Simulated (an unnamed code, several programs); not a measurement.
A 9-atom cell of Ba3Cd2As4 from a published structure, relaxed with r2SCAN in the unnamed code (plane waves, PAW): space group C2/m (No. 12), monoclinic; a = 17.185 Å, b = 4.620 Å, c = 7.353 Å, β = 112.3° in the conventional setting, 30.01 Å³ an atom. Ba is surrounded by 7 As at 3.41–3.55 Å and 3 Cd at 3.59–3.66 Å; Ba is surrounded by 6 As at 3.29–3.36 Å; Cd is surrounded by 4 As at 2.75–2.83 Å and 3 Ba at 3.59–3.66 Å; As is surrounded by 3 Cd at 2.75–2.79 Å and 4 Ba at 3.29–3.43 Å; As is surrounded by 1 As at 2.49 Å and 1 Cd at 2.83 Å and 6 Ba at 3.36–3.55 Å. The cell was then scaled with its shape and fractional coordinates held, which makes it stiffer than a relaxed compression. No spin polarisation; the structure comes from an open crystallographic database, the properties from the calculation.

```
V (Å³/atom)  E (meV/atom)
     28.211         17.75
     30.012          0.00
     30.912          3.85
     31.813         14.49
```

Q: Pass a cubic E = c₀ + c₁u + c₂u² + c₃u³, with u = V − 30.237 Å³, through these points.

A: c₀ = 0.26, c₁ = +2.233, c₂ = 4.773, c₃ = -0.2918 (meV and Å³).

Q: Where is the minimum, and what bulk modulus follows?

A: dE/du = 0 at u = -0.229, so V₀ = 30.01 Å³. B = V₀ d²E/dV² = 30.01 × (2c₂ + 6c₃u) = 30.01 × 9.947 = 298 meV/Å³, and 1 meV/Å³ is 0.16022 GPa: 48 GPa. A third-order Birch-Murnaghan fit to all five points gives 30.01 Å³ and 47 GPa.

Q: Predict the energy and the pressure at the withheld volume, 29.112 Å³.

A: With u = -1.125: E ≈ 4.20 meV and P = −dE/dV ≈ +1.54 GPa. The run gives 4.16 meV and, from its stress, +1.53 GPa.

Timing: 5 of the runs behind this (r2SCAN single point; inputs of 9 atoms) took 57 to 78 s of wall time each (median 71 s), on 2 threads of AMD EPYC 7R43 (Zen 3). Launch command: `dft run input.yaml --threads 2 --pin off --max-ram 3686MiB --backend cpu --events-out ev --progress --plain --runs-dir out`. The hosts were shared, and the unnamed code was a development build.
